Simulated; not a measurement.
TlBiSe$_{2}$: what symmetry allows forces and stress to be

```xyz
4
Lattice="2.2138 1.2781 7.1596 -2.2138 1.2781 7.1596 0.0000 -2.5563 7.1596" Properties=species:S:1:pos:R:3 pbc="T T T"
Tl    0.0000    0.0000   10.7394
Bi    0.0000    0.0000    0.0000
Se    0.0000    0.0000   15.8286
Se    0.0000    0.0000    5.6502
```

The calculation used an electronic-structure code, DFT PBEsol, scalar-relativistic, plane waves, PAW.

Settings: cutoff 420 eV, Γ-centred mesh 12×12×12 on the computed 4-atom cell, Gaussian smearing of 0.05 eV; no spin polarisation.

This distorted cell has space group R-3m, with 12 operations.

Q: Without a calculation: in which directions can each atom feel a force?

A: A force must be left unchanged by every operation that keeps its atom in place, so it lies in the space that those operations leave fixed. Atoms that the group maps onto each other feel forces of one size.
| atom | site symmetry | operations at the site | equivalent to atom | allowed force (Cartesian) |
| --- | --- | --- | --- | --- |
| Tl1 | -3m | 12 | 1 | none |
| Bi2 | -3m | 12 | 2 | none |
| Se3 | 3m | 6 | 3 | along (0.00, 0.00, 1.00) |
| Se4 | 3m | 6 | 3 | along (0.00, 0.00, 1.00) |

That leaves 1 independent force component of 12. A relaxation in this cell that keeps the symmetry moves the atoms in these directions alone.

Q: And the stress tensor?

A: It must be invariant under the point group, which leaves 2 independent components: yz, xz, xy vanish; xx = yy.

Q: Do the computed values obey this?

A: Yes. Forces (eV/Å):
```
Tl1  0.000  0.000  0.000
Bi2  0.000  0.000  0.000
Se3  0.000  0.000  0.308
Se4  0.000  0.000 -0.308
```

Stress (GPa, compression positive, xx yy zz yz xz xy): -2.52 -2.52 -0.13 0.00 0.00 0.00. The program imposes the same operations on density, forces and stress, so this confirms the analysis and is no independent test of the calculation.

Spin–orbit coupling is left out, which can shift energies with elements as heavy as these.

The PBEsol single point behind this (4 atoms in its input) needed 16 s (wall time) on one thread (processor not recorded). Command: `dft run input.yaml --threads 1 --pin off --max-ram 1331MiB --backend cpu --events-out ev --progress --plain --runs-dir out`. The program was a development build.
